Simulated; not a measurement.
The system is FeSb2.

```
CELL_PARAMETERS angstrom
5.82300 0.00000 0.00000
0.00000 6.52300 0.00000
0.00000 0.00000 3.19400
ATOMIC_POSITIONS crystal
Sb 0.31180 0.14370 0.50000
Sb 0.68820 0.85630 0.50000
Sb 0.81180 0.35630 0.00000
Sb 0.18820 0.64370 0.00000
Fe 0.50000 0.50000 0.50000
Fe 0.00000 0.00000 0.00000
```

Base run:

| Property | Result |
| --- | --- |
| Program | unnamed code |
| Functional | PBEsol |
| Potentials or basis | built-in PAW |
| Cutoff | 420 eV (not typed: the program's choice for these potentials) |
| k mesh | 5 × 4 × 8 |
| Occupations | fermi-dirac, width 0.05 eV |
| Spin | collinear spin, antiferromagnetic start |
| Starting moments | [0.0, 0.0, 0.0, 0.0, 3.0, -3.0] μB |

Its results: pressure -3.2 GPa; largest force 0.335 eV/Å.

The run is repeated on the same cell with these changes: spin from collinear spin, antiferromagnetic start to no spin polarisation. What comes out?

Pressure -4.9 GPa; largest force 0.315 eV/Å.

Caveats: the PAW data sets come from PBE, with cores solved anew for the run's functional, which leaves a small shift of forces and pressure.

Run times: of two timed runs behind this (PBEsol single point; inputs of 6 atoms), the shorter took 9.2 s of wall time and the longer 44 s, on 2 threads of Arm Neoverse V2. The hosts were shared, and the program was a development build.
